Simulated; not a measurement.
Calculated 85Rb NMR of the central transition for RbCrO₃F

Cell: a Materials Project structure (computed, not necessarily an observed phase), taken as it stands.

Space group P2_12_12_1 (No. 19); a = 7.1350, b = 7.8289, c = 8.1156 Å.

```
site  Wyckoff  site symmetry       x       y       z
  Rb       4a              1  0.2497  0.8983  0.6288
  Cr       4a              1  0.2445  0.3983  0.6203
  O9       4a              1  0.2441  0.2667  0.4656
 O13       4a              1  0.2460  0.2906  0.7917
 O17       4a              1  0.0596  0.5195  0.6141
   F       4a              1  0.9511  0.9682  0.3860
```

One atom of each set is listed.

Method: Kohn–Sham DFT, PBE, plane waves and PAW, scalar-relativistic, 420 eV cutoff, Γ-centred 3×3×3 k-points, Fermi–Dirac smearing 0.02 eV.

85Rb has I = 5/2 and Q = 276.0 mb (Pyykkö 2018); at 7.05 T its Larmor frequency is ν₀ = 29.1 MHz. Only the quadrupole interaction is simulated: positions count from each site's isotropic chemical shift, and shift anisotropy, dipolar and J coupling are left out.

Simulated pattern of one Rb site (static powder, Gaussian broadening 10 kHz):

(offset (kHz), height): (-148.8, 1), (-138.5, 32), (-128.2, 100), (-118.0, 96), (-107.7, 66), (-97.4, 54), (-87.1, 48), (-76.8, 44), (-66.6, 41), (-56.3, 40), (-46.0, 38), (-35.7, 37), (-25.4, 37), (-15.2, 37), (-4.9, 36), (5.4, 30), (15.7, 30), (26.0, 33), (36.2, 36), (46.5, 42), (56.8, 55), (67.1, 87), (77.4, 42), (87.6, 1)

**Question.** Which |C_Q| and η does the pattern imply?

**Answer.** The pattern spans 213 kHz before broadening and its centre of gravity is at -39.1 kHz, which fixes P_Q; the places of the horns and steps fix η. That gives P_Q = 13.8 MHz, |C_Q| = 13.8 MHz and η = 0.05. The sign of C_Q can't be read from the pattern.

The largest force is 0.7 eV/Å, so the atoms aren't at the calculated equilibrium and relaxing them would move these values. Without spin–orbit coupling (the program notes it for Rb) the gradients can shift by some per cent, and by up to a factor of two, as the program warns.

Run time: the run behind this (24 atoms in its input) needed 70 s (wall time) on one thread of Arm Neoverse V2. Command: `dft run input.yaml --threads 1 --pin off --max-ram 2560MiB --backend cpu --events-out ev --progress --plain --runs-dir out`. The host was shared, so the time is rough. The program was a development build.
